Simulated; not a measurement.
TiAs:

```
As Ti
1.0
     3.68019    0.00000    0.00000
    -1.84009    3.18714    0.00000
     0.00000    0.00000    6.02367
As Ti
2 2
Cartesian
  0.0000 2.1248 1.5059
  1.8401 1.0624 4.5178
  0.0000 0.0000 0.0000
  0.0000 0.0000 3.0118
```

The cell is a database's computed one.

- Program: an electronic-structure code
- Task: relaxation of cell and atoms
- Functional: LDA
- Potentials or basis: built-in PAW
- Cutoff: 420 eV (not typed: the program's choice for these potentials)
- k mesh: 8 × 8 × 5
- Occupations: fermi-dirac, width 0.05 eV
- Spin: no spin polarisation

At the start: volume 17.66 Å³/atom.

Where does the relaxation end?

It ends after 5 steps and the volume is 16.63 Å³/atom (-5.8 %); space group P6_3/mmc (No. 194, to 0.05 Å).

The path:
| step | energy change (eV) | largest force (eV/Å) | volume (Å³) |
| --- | --- | --- | --- |
| 1 | 0.0000 | 0.0000 | 70.65 |
| 2 | -0.0835 | 0.0000 | 65.30 |
| 3 | -0.0981 | 0.0000 | 66.66 |
| 4 | -0.0983 | 0.0000 | 66.53 |
| 5 | -0.0975 | 0.0000 | 66.53 |

Final structure:
```xyz
4
Lattice="3.5619 0.0000 0.0000 -1.7810 3.0847 0.0000 0.0000 0.0000 6.0554" Properties=species:S:1:pos:R:3 pbc="T T T"
As    0.0000    2.0565    1.5139
As    1.7810    1.0282    4.5416
Ti    0.0000    0.0000    0.0000
Ti    0.0000    0.0000    3.0277
```

Caveat: the plane-wave basis is chosen anew once the cell has moved, so the energies of steps on either side of that aren't comparable; the PAW data sets come from PBE, with cores solved anew for the run's functional, which leaves a small shift of forces and pressure.

The LDA cell relaxation behind this (4 atoms in its input) needed 9.2 s of wall time on 2 threads of AMD EPYC 7R43 (Zen 3), with a peak memory of 0.44 GiB. Launch command: `dft run input.yaml --threads 2 --pin off --max-ram 5632MiB --backend cpu --events-out ev --progress --plain --runs-dir out`. The host was shared, and the program was a development build.
